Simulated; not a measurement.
# Al2ZnSe4: the cell at several levels of theory, part 2 of 2

Plane waves. The steps go on from the part before.

### 3 Relaxation with r2SCAN

It starts from the cell of step 2.

input.yaml reads:

```yaml
crystal:
  lattice:
    - [-2.8130246676, 2.8130246676, 5.494118124]
    - [2.8130246676, -2.8130246676, 5.494118124]
    - [2.8130246676, 2.8130246676, -5.494118124]
  atoms:
    - { symbol: Al, position: [0.75, 0.25, 0.5] }
    - { symbol: Al, position: [0.5, 0.5, 0.0] }
    - { symbol: Zn, position: [0.0, 0.0, 0.0] }
    - { symbol: Se, position: [0.3801936128, 0.3946812979, 0.5109735898] }
    - { symbol: Se, position: [0.6053187021, 0.1162922919, 0.9855123149] }
    - { symbol: Se, position: [0.8837077081, 0.869220023, 0.4890264102] }
    - { symbol: Se, position: [0.130779977, 0.6198063872, 0.0144876851] }
kpoints:
  mp_grid: { grid: [6, 6, 6] }
hamiltonian:
  xc: r2scan
scf:
  occupations: { method: fermi_dirac, width: 0.02 }
relax:
  f_tol: 0.005
  cell: {}
```

Command:

```bash
> dft run input.yaml --threads 2 --pin off --max-ram 29491MiB --backend cpu --events-out ev --progress --plain --runs-dir out
```

Output:

```text
Engine: dft, x86_64-unknown-linux-gnu
Pseudopotentials: kind: paw
Pseudopotential: Al, paw, valence charge 3, recommended cutoff 500 eV (meta_gga), Al.paw
Pseudopotential: Zn, paw, valence charge 12, recommended cutoff 500 eV (meta_gga), Zn.paw
Pseudopotential: Se, paw, valence charge 16, recommended cutoff 500 eV (meta_gga), Se.paw
Functional definition: r2SCAN
  parameter k0 = 0.174
  parameter k1 = 0.065
  parameter a1 = 4.9479
  exchange = r2scan_x(k0 = k0, k1 = k1, a1 = a1)
  correlation = r2scan_c
Crystal: 7 atoms, lattice volume = 173.902 Å³
Basis set: ecut = 500 eV, 4429 PW (Γ), exchange–correlation on 200×200×200 points (64 copies of the dense FFT grid, shifted against one another)
Bands: 50, of which v1, the nominal top of the filled ones, is band 41 counted from 1 (40 counted from 0)
Symmetry: 4 space group operations
Space group: I-4 (ITA 82), of the structure as read, at distance tolerance 5.6e-5 Å
k-points: 36 of 216 (time reversal used)
Non-local potential: Al, projectors of the file, l = 0: 2, l = 1: 2, l = 2: 1
Non-local potential: Zn, projectors of the file, l = 0: 2, l = 1: 2, l = 2: 3, l = 3: 1
Non-local potential: Se, projectors of the file, l = 0: 2, l = 1: 2, l = 2: 3, l = 3: 1
PAW form: soft (Blöchl's): semilocal exchange-correlation on the pseudo side does not see the compensation charge
PAW frozen core: Al, regenerated for the run's functional (the file was generated under x = pbe(κ = 0.804, μ = 0.2195149727645171), c = pbe(β = 0.06672455060314922))
PAW frozen core: Zn, regenerated for the run's functional (the file was generated under x = pbe(κ = 0.804, μ = 0.2195149727645171), c = pbe(β = 0.06672455060314922))
PAW frozen core: Se, regenerated for the run's functional (the file was generated under x = pbe(κ = 0.804, μ = 0.2195149727645171), c = pbe(β = 0.06672455060314922))
PAW one-centre angular grid: Al, 302 points (default); XC on 160 Gauss nodes
PAW one-centre angular grid: Zn, 590 points (default); XC on 261 of its mesh's 2673 points in the sphere
PAW one-centre angular grid: Se, 590 points (default); XC on 160 Gauss nodes
Initial density: superposition of atomic densities (neutral atoms: chi_scale 0, normalization atom), corrected by the library's trained network
Initial wavefunctions: pseudopotential atomic-orbital guess
Functional: x = r2scan, c = r2scan; τ floored in thin density (d = 2e-4 eV/Å³)
SCF iter   1: F=—  HF=-26325.872549 eV  |F-HF|=—  |Δ(HF+E_count)|=         —  Δρ=8.25e-3  dr2=1.04e-1  dr2_τ=2.85e-2  ethr=1.77e-3  ⟨swp⟩=7.6  Hψ=7448  notcnv=0
preconditioner: auto → Resta (q_TF=auto, 2.407 Å⁻¹)  ε∞=3.9  [insulator: Δε(μ)=2.713 eV  Ē_g=10.799 eV  σ=0.020 eV  W_gap=1.00  n_scr=36 (ndim 8)  ℏωp=18.2 eV  f_vac=0.045  D(μ)=0.00/eV (n_scr^D=0)  ε∞_Penn≈3.9]
SCF iter   2: F=—  HF=-26325.913162 eV  |F-HF|=—  |Δ(HF+E_count)|=   4.06e-2  Δρ=2.37e-3  dr2=1.82e-2  dr2_τ=3.76e-4  ethr=1.27e-4  ⟨swp⟩=2.3  Hψ=3032  notcnv=0  defer=116
SCF iter   3: F=—  HF=-26325.909585 eV  |F-HF|=—  |Δ(HF+E_count)|=   3.58e-3  Δρ=2.10e-3  dr2=6.94e-3  dr2_τ=6.35e-5  ethr=2.22e-5  ⟨swp⟩=2.0  Hψ=2504  notcnv=0  defer=80
automatic band count: iteration 3 solves 49 bands in place of 50: the levels show a gap, and the empty bands left out lie too high to hold charge; the band table lists the bands solved (type scf.n_extra_bands for more)
SCF iter   4: F=—  HF=-26325.908463 eV  |F-HF|=—  |Δ(HF+E_count)|=   1.12e-3  Δρ=4.21e-4  dr2=2.67e-4  dr2_τ=1.05e-5  ethr=8.47e-6  ⟨swp⟩=2.0  Hψ=2504  notcnv=0  defer=80
SCF iter   5: F=—  HF=-26325.908492 eV  |F-HF|=—  |Δ(HF+E_count)|=   2.90e-5  Δρ=1.92e-4  dr2=5.15e-5  dr2_τ=1.27e-6  ethr=3.26e-7  ⟨swp⟩=2.9  Hψ=3466  notcnv=0  defer=80
SCF iter   6: F=—  HF=-26325.908501 eV  |F-HF|=—  |Δ(HF+E_count)|=   8.95e-6  Δρ=3.45e-5  dr2=3.73e-6  dr2_τ=2.39e-8  ethr=6.29e-8  ⟨swp⟩=2.9  Hψ=3129  notcnv=0  defer=46
automatic band count: iteration 6 solves 48 bands in place of 49: the levels show a gap, and the empty bands left out lie too high to hold charge; the band table lists the bands solved (type scf.n_extra_bands for more)
SCF iter   7: F=—  HF=-26325.908501 eV  |F-HF|=—  |Δ(HF+E_count)|=   9.09e-7  Δρ=9.82e-6  dr2=2.35e-7  dr2_τ=4.65e-9  ethr=4.55e-9  ⟨swp⟩=2.0  Hψ=2436  notcnv=0  defer=46
SCF iter   8: F=-26325.908501 eV  HF=-26325.908501 eV  |F-HF|=8.32e-9  |Δ(HF+E_count)|=   5.99e-8  Δρ=3.63e-6  dr2=2.75e-8  dr2_τ=3.02e-10  ethr=1.22e-10  ⟨swp⟩=4.0  Hψ=6097  notcnv=0
SCF 1 converged in 8 iterations: F = -26325.908501 eV  dr2 = 2.75e-8
relax step   1: F+E_penalty+E_count = -26325.90850149 eV  Δ(F+E_penalty+E_count) = +0.000e0 eV  max|allowed force component| = 1.285e-1 eV/Å  Δτ_max = 0.0000 Å  P = -1.849 GPa  Ω = 173.902 Å³  (8 SCF iters, dr2 threshold 1.00e-7 eV, accepted)
Crystal: 7 atoms, lattice volume = 169.097 Å³
Basis set: ecut = 500 eV, 4259 PW (Γ), exchange–correlation on 200×200×200 points (64 copies of the dense FFT grid, shifted against one another)
Initial density: handed on by an earlier stage of this run
Initial wavefunctions: those handed on with the density
iter 1 solved again at ethr=4.54e-6 eV; its pass at ethr=3.10e-3 eV (dr2=3.72e-3 eV) is discarded
SCF iter   1: F=—  HF=-26325.926334 eV  |F-HF|=—  |Δ(HF+E_count)|=         —  Δρ=1.09e-3  dr2=3.74e-3  dr2_τ=3.91e-3  ethr=4.54e-6  ⟨swp⟩=2.0  Hψ=7955  notcnv=0
automatic band count: iteration 1 solves 47 bands in place of 50: the levels show a gap, and the empty bands left out lie too high to hold charge; the band table lists the bands solved (type scf.n_extra_bands for more)
preconditioner: auto → Resta (q_TF=auto, 2.418 Å⁻¹)  ε∞=4.3  [insulator: Δε(μ)=2.840 eV  Ē_g=10.170 eV  σ=0.020 eV  W_gap=1.00  n_scr=36 (ndim 8)  ℏωp=18.5 eV  f_vac=0.035  D(μ)=0.00/eV (n_scr^D=0)  ε∞_Penn≈4.3]
SCF iter   2: F=—  HF=-26325.939748 eV  |F-HF|=—  |Δ(HF+E_count)|=   1.34e-2  Δρ=7.23e-4  dr2=1.32e-3  dr2_τ=9.39e-6  ethr=4.54e-6  ⟨swp⟩=2.6  Hψ=2692  notcnv=0
SCF iter   3: F=—  HF=-26325.939675 eV  |F-HF|=—  |Δ(HF+E_count)|=   7.29e-5  Δρ=3.08e-4  dr2=2.31e-4  dr2_τ=5.73e-6  ethr=1.61e-6  ⟨swp⟩=2.0  Hψ=2392  notcnv=0
SCF iter   4: F=—  HF=-26325.939647 eV  |F-HF|=—  |Δ(HF+E_count)|=   2.81e-5  Δρ=2.57e-4  dr2=5.67e-5  dr2_τ=8.10e-7  ethr=2.82e-7  ⟨swp⟩=2.0  Hψ=2304  notcnv=0
SCF iter   5: F=—  HF=-26325.939625 eV  |F-HF|=—  |Δ(HF+E_count)|=   2.10e-5  Δρ=7.05e-5  dr2=9.45e-6  dr2_τ=1.09e-7  ethr=6.91e-8  ⟨swp⟩=2.0  Hψ=2188  notcnv=0
SCF iter   6: F=-26325.939627 eV  HF=-26325.939628 eV  |F-HF|=3.17e-7  |Δ(HF+E_count)|=   2.10e-6  Δρ=1.73e-5  dr2=5.74e-7  dr2_τ=1.76e-8  ethr=8.54e-10  ⟨swp⟩=3.0  Hψ=6750  notcnv=0
SCF 2 converged in 6 iterations: F = -26325.939627 eV  dr2 = 5.74e-7
relax step   2: F+E_penalty+E_count = -26325.93962726 eV  Δ(F+E_penalty+E_count) = -3.113e-2 eV  max|allowed force component| = 2.544e-2 eV/Å  Δτ_max = 0.0035 Å  P = -0.079 GPa  Ω = 169.097 Å³  energy of the carried Pulay correction = +2.892e-4 eV  (6 SCF iters, dr2 threshold 7.00e-7 eV, accepted)
Crystal: 7 atoms, lattice volume = 169.528 Å³
Basis set: ecut = 500 eV, 4283 PW (Γ), exchange–correlation on 200×200×200 points (64 copies of the dense FFT grid, shifted against one another)
iter 1 solved again at ethr=6.70e-7 eV; its pass at ethr=3.10e-3 eV (dr2=5.49e-4 eV) is discarded
SCF iter   1: F=—  HF=-26325.939234 eV  |F-HF|=—  |Δ(HF+E_count)|=         —  Δρ=6.85e-4  dr2=4.96e-4  dr2_τ=1.40e-3  ethr=6.70e-7  ⟨swp⟩=2.0  Hψ=7014  notcnv=0
automatic band count: iteration 1 solves 47 bands in place of 50: the levels show a gap, and the empty bands left out lie too high to hold charge; the band table lists the bands solved (type scf.n_extra_bands for more)
preconditioner: auto → Resta (q_TF=auto, 2.417 Å⁻¹)  ε∞=4.3  [insulator: Δε(μ)=2.875 eV  Ē_g=10.162 eV  σ=0.020 eV  W_gap=1.00  n_scr=36 (ndim 8)  ℏωp=18.5 eV  f_vac=0.042  D(μ)=0.00/eV (n_scr^D=0)  ε∞_Penn≈4.3]
SCF iter   2: F=—  HF=-26325.939920 eV  |F-HF|=—  |Δ(HF+E_count)|=   6.87e-4  Δρ=3.76e-4  dr2=1.28e-4  dr2_τ=1.84e-6  ethr=6.04e-7  ⟨swp⟩=2.0  Hψ=2664  notcnv=0
SCF iter   3: F=—  HF=-26325.939957 eV  |F-HF|=—  |Δ(HF+E_count)|=   3.67e-5  Δρ=1.29e-4  dr2=2.08e-5  dr2_τ=3.20e-7  ethr=1.56e-7  ⟨swp⟩=2.0  Hψ=2440  notcnv=0
SCF iter   4: F=—  HF=-26325.939949 eV  |F-HF|=—  |Δ(HF+E_count)|=   8.45e-6  Δρ=5.86e-5  dr2=4.02e-6  dr2_τ=4.90e-8  ethr=2.54e-8  ⟨swp⟩=2.0  Hψ=2304  notcnv=0
SCF iter   5: F=—  HF=-26325.939949 eV  |F-HF|=—  |Δ(HF+E_count)|=   2.07e-7  Δρ=1.91e-5  dr2=5.65e-7  dr2_τ=7.77e-9  ethr=4.90e-9  ⟨swp⟩=2.0  Hψ=2304  notcnv=0
SCF iter   6: F=-26325.939949 eV  HF=-26325.939949 eV  |F-HF|=9.32e-9  |Δ(HF+E_count)|=   2.92e-7  Δρ=3.22e-6  dr2=2.47e-8  dr2_τ=5.95e-10  ethr=4.93e-11  ⟨swp⟩=3.0  Hψ=7206  notcnv=0
SCF 3 converged in 6 iterations: F = -26325.939949 eV  dr2 = 2.47e-8
relax step   3: F+E_penalty+E_count = -26325.93994911 eV  Δ(F+E_penalty+E_count) = -3.218e-4 eV  max|allowed force component| = 1.678e-2 eV/Å  Δτ_max = 0.0122 Å  P = -0.006 GPa  Ω = 169.528 Å³  energy of the carried Pulay correction = +2.629e-4 eV  (6 SCF iters, dr2 threshold 4.05e-8 eV, accepted)
Crystal: 7 atoms, lattice volume = 169.267 Å³
Basis set: ecut = 500 eV, 4275 PW (Γ), exchange–correlation on 200×200×200 points (64 copies of the dense FFT grid, shifted against one another)
iter 1 solved again at ethr=1.13e-7 eV; its pass at ethr=3.10e-3 eV (dr2=9.24e-5 eV) is discarded
SCF iter   1: F=—  HF=-26325.940064 eV  |F-HF|=—  |Δ(HF+E_count)|=         —  Δρ=2.66e-4  dr2=8.50e-5  dr2_τ=2.08e-4  ethr=1.13e-7  ⟨swp⟩=2.4  Hψ=6974  notcnv=0
automatic band count: iteration 1 solves 47 bands in place of 50: the levels show a gap, and the empty bands left out lie too high to hold charge; the band table lists the bands solved (type scf.n_extra_bands for more)
preconditioner: auto → Resta (q_TF=auto, 2.418 Å⁻¹)  ε∞=4.3  [insulator: Δε(μ)=2.871 eV  Ē_g=10.168 eV  σ=0.020 eV  W_gap=1.00  n_scr=36 (ndim 8)  ℏωp=18.5 eV  f_vac=0.040  D(μ)=0.00/eV (n_scr^D=0)  ε∞_Penn≈4.3]
SCF iter   2: F=—  HF=-26325.940149 eV  |F-HF|=—  |Δ(HF+E_count)|=   8.47e-5  Δρ=1.47e-4  dr2=2.03e-5  dr2_τ=2.84e-7  ethr=1.04e-7  ⟨swp⟩=2.0  Hψ=2448  notcnv=0
SCF iter   3: F=—  HF=-26325.940154 eV  |F-HF|=—  |Δ(HF+E_count)|=   4.67e-6  Δρ=5.09e-5  dr2=3.47e-6  dr2_τ=6.28e-8  ethr=2.47e-8  ⟨swp⟩=2.0  Hψ=2436  notcnv=0
SCF iter   4: F=—  HF=-26325.940146 eV  |F-HF|=—  |Δ(HF+E_count)|=   7.63e-6  Δρ=2.44e-5  dr2=6.62e-7  dr2_τ=8.71e-9  ethr=4.23e-9  ⟨swp⟩=2.0  Hψ=2304  notcnv=0
SCF iter   5: F=—  HF=-26325.940146 eV  |F-HF|=—  |Δ(HF+E_count)|=   1.42e-8  Δρ=7.69e-6  dr2=8.98e-8  dr2_τ=1.34e-9  ethr=8.07e-10  ⟨swp⟩=2.0  Hψ=2304  notcnv=0
SCF iter   6: F=-26325.940146 eV  HF=-26325.940146 eV  |F-HF|=1.37e-9  |Δ(HF+E_count)|=   4.57e-8  Δρ=1.37e-6  dr2=4.12e-9  dr2_τ=1.05e-10  ethr=2.15e-11  ⟨swp⟩=4.0  Hψ=6170  notcnv=0
SCF 4 converged in 6 iterations: F = -26325.940146 eV  dr2 = 4.12e-9
relax step   4: F+E_penalty+E_count = -26325.94014624 eV  Δ(F+E_penalty+E_count) = -1.971e-4 eV  max|allowed force component| = 6.343e-4 eV/Å  Δτ_max = 0.0047 Å  P = +0.002 GPa  Ω = 169.267 Å³  energy of the carried Pulay correction = +2.788e-4 eV  (6 SCF iters, dr2 threshold 1.76e-8 eV, accepted)
Initial wavefunctions: pseudopotential atomic-orbital guess (no wavefunctions were taken with the density)
iter 1 solved again at ethr=3.81e-8 eV; its pass at ethr=3.10e-3 eV (dr2=3.13e-5 eV) is discarded
SCF iter   1: F=—  HF=-26325.939898 eV  |F-HF|=—  |Δ(HF+E_count)|=         —  Δρ=1.52e-5  dr2=1.01e-7  dr2_τ=7.99e-8  ethr=3.81e-8  ⟨swp⟩=3.0  Hψ=11882  notcnv=0
preconditioner: auto → Resta (q_TF=auto, 2.418 Å⁻¹)  ε∞=3.9  [insulator: Δε(μ)=2.873 eV  Ē_g=10.828 eV  σ=0.020 eV  W_gap=1.00  n_scr=36 (ndim 8)  ℏωp=18.5 eV  f_vac=0.040  D(μ)=0.00/eV (n_scr^D=0)  ε∞_Penn≈3.9]
SCF iter   2: F=—  HF=-26325.939886 eV  |F-HF|=—  |Δ(HF+E_count)|=   1.22e-5  Δρ=1.45e-5  dr2=1.59e-7  dr2_τ=5.71e-9  ethr=1.24e-10  ⟨swp⟩=2.0  Hψ=3195  notcnv=0
SCF iter   3: F=—  HF=-26325.939886 eV  |F-HF|=—  |Δ(HF+E_count)|=   4.87e-8  Δρ=2.34e-6  dr2=2.72e-9  dr2_τ=8.93e-10  ethr=1.24e-10  ⟨swp⟩=2.0  Hψ=2412  notcnv=0
SCF iter   4: F=—  HF=-26325.939886 eV  |F-HF|=—  |Δ(HF+E_count)|=   9.02e-9  Δρ=4.63e-7  dr2=2.96e-10  dr2_τ=5.14e-12  ethr=3.32e-12  ⟨swp⟩=3.0  Hψ=2689  notcnv=0
SCF iter   5: F=-26325.939886 eV  HF=-26325.939886 eV  |F-HF|=1.46e-11  |Δ(HF+E_count)|=  9.60e-10  Δρ=1.62e-7  dr2=3.83e-11  dr2_τ=1.62e-12  ethr=1.00e-12  ⟨swp⟩=5.0  Hψ=6799  notcnv=0
SCF 5 converged in 5 iterations: F = -26325.939886 eV  dr2 = 3.83e-11
relax step   5: F+E_penalty+E_count = -26325.93988568 eV  Δ(F+E_penalty+E_count) = +2.606e-4 eV  max|allowed force component| = 6.701e-4 eV/Å  Δτ_max = 0.0000 Å  P = +0.001 GPa  Ω = 169.267 Å³  stress off target by 5.51e-3 GPa  SCF on the basis re-selected at this cell (its energy is not comparable with the rows above)  (5 SCF iters)
basis re-selected at this cell: Δ(F+E_penalty+E_count) = +2.606e-4 eV, ΔP = -0.001 GPa vs the last step (what re-selecting the basis moved, of the pressure what is left beyond the Pulay correction that the steps carried, after the strain that the cell walked since its last selection, with what the two solves' SCF thresholds leave and, on support functions, any second-order correction that the steps lacked; it is no measure of the basis error at this ecutwfc). This SCF's stress stands 5.51e-3 GPa from its target on what of the cell is left free (relax.cell.stress_tol is 5.00e-2 GPa) and its largest allowed force component is 6.70e-4 eV/Å (relax.f_tol is 5.00e-3 eV/Å): within both
SCF converged after 5 iterations
Free energy (F): -26325.939886 eV
Harris-Foulkes:  -26325.939886 eV  (|F-HF|=1.46e-11)
Internal energy: -26325.939886 eV  (E = F + TS)
E sigma→0 (E₀):  -26325.939886 eV
Fermi energy:    6.760474 eV
--- Per-component energies (eV) ---
  E_band       = -1666.026194
  E_kinetic    = 654.273583
  E_local      = -12751.424077  (includes V_loc(G=0)·N_el)
  E_nonlocal   = -1745.607947
  E_hartree    = 6139.706533
  E_xc         = -591.955120
  E_vxc        = -540.433871  (∫ρ·V_xc dr)
  E_paw        = -10495.709865  (= ΣΔE_a)
  E_vpaw       = 411.584066  (= ΣTr[D̂ρ^β])
  E_aug_tail   = -0.000874  (compensation charges beyond the density's cutoff)
  E_vtau       = 26.169944  (kinetic-family band-sum trace: ∫τ·v_τ [+ j·A + Jᵃ·Aᵃ] dr)
  E_ewald      = -7527.860204
  E_core_change = -7.361916  (= ΣΔE_core)
  E_smearing   = -0.000000  (= −TS)
  E_closure    = 0.000000  (closes the sum)
  Σ components = -26325.939886   (vs F -26325.939886, Δ=0.00e0)
--- Forces (eV/Å), atoms counted from 1 ---
  atom   1  Al    -0.00000000    -0.00000000     0.00000000
  atom   2  Al     0.00000000     0.00000000     0.00000000
  atom   3  Zn     0.00000000    -0.00000000     0.00000000
  atom   4  Se     0.00055615    -0.00067015    -0.00032790
  atom   5  Se    -0.00067015    -0.00055615     0.00032790
  atom   6  Se    -0.00055615     0.00067015    -0.00032790
  atom   7  Se     0.00067015     0.00055615     0.00032790
  max |Σ_I F_I| component: 6.72e-18 eV/Å
--- Stress (GPa, compression-positive) ---
       -0.001223       0.000003      -0.000000
       -0.000003      -0.001223      -0.000000
       -0.000000      -0.000000       0.005514
  P = ⅓ Tr σ = 0.0010 GPa (0.010 kbar)
--- Relaxed structure (4 steps of the walk, 4 accepted, 1 SCFs on fresh bases) ---
  F+E_penalty+E_count = -26325.93988568 eV   max|allowed force component| = 6.701e-4 eV/Å   (the final SCF, on the basis selected at the relaxed cell)
  cell:  # Å, volume = 169.2665 Å³
    - [-2.7862995861296964, 2.7862995861296964, 5.450739610546941]
    - [2.7862995861296964, -2.7862995861296964, 5.450739610546941]
    - [2.7862995861296964, 2.7862995861296964, -5.450739610546941]
  atoms:
    - { symbol: Al, position: [0.7499999999999999, 0.25, 0.49999999999999994] }
    - { symbol: Al, position: [0.49999999999999994, 0.49999999999999994, 6.744888602304449e-20] }
    - { symbol: Zn, position: [7.734887574809984e-20, 1.2653005481099717e-20, 6.744888602304313e-20] }
    - { symbol: Se, position: [0.3800694048564028, 0.39272410613674513, 0.5102060004374351] }
    - { symbol: Se, position: [0.6072758938632549, 0.11748189430069006, 0.9873452987196577] }
    - { symbol: Se, position: [0.8825181056993098, 0.8698634044189674, 0.48979399956256464] }
    - { symbol: Se, position: [0.13013659558103252, 0.6199305951435972, 0.01265470128034235] }
```

Wall time 88 s (2 threads of AMD EPYC 7R13 (Zen 3), shared host); peak memory 1.2 GiB.

Step by step:

```tsv
step	energy change (meV/atom)	largest force (eV/Å)	pressure (GPa)	volume (Å³/atom)
1	0.0	0.1285	-1.85	24.843
2	-4.4	0.0254	-0.08	24.157
3	-4.5	0.0168	-0.01	24.218
4	-4.5	0.0006	0.00	24.181
5	-4.5	0.0007	0.00	24.181
```

The table lists every geometry solved, with passes on a fresh basis, whose energies don't compare exactly with the rows above.

|  | before | after | change |
| --- | --- | --- | --- |
| a (Å) | 5.626 | 5.573 | -0.95 % |
| c (Å) | 10.988 | 10.901 | -0.79 % |
| volume (Å³/atom) | 24.843 | 24.181 | -2.67 % |
| shortest distance (Å) | 2.424 | 2.399 | -1.00 % |
| space group | I-4 | I-4 | same |

### 4 Results

This closing draws on all 2 parts.

| level | a (Å) | c (Å) | volume (Å³/atom) | space group | SCF geometries |
| --- | --- | --- | --- | --- | --- |
| PBE | 5.626 | 10.988 | 24.843 | I-4 | 5 |
| r2SCAN | 5.573 | 10.901 | 24.181 | I-4 | 5 |

**Reading.** The first relaxation changed the volume by +5.4 % from the start. r2SCAN gives the smallest cell and PBE the largest; they differ by 2.7 % in volume, a mean of 0.9 % in length.
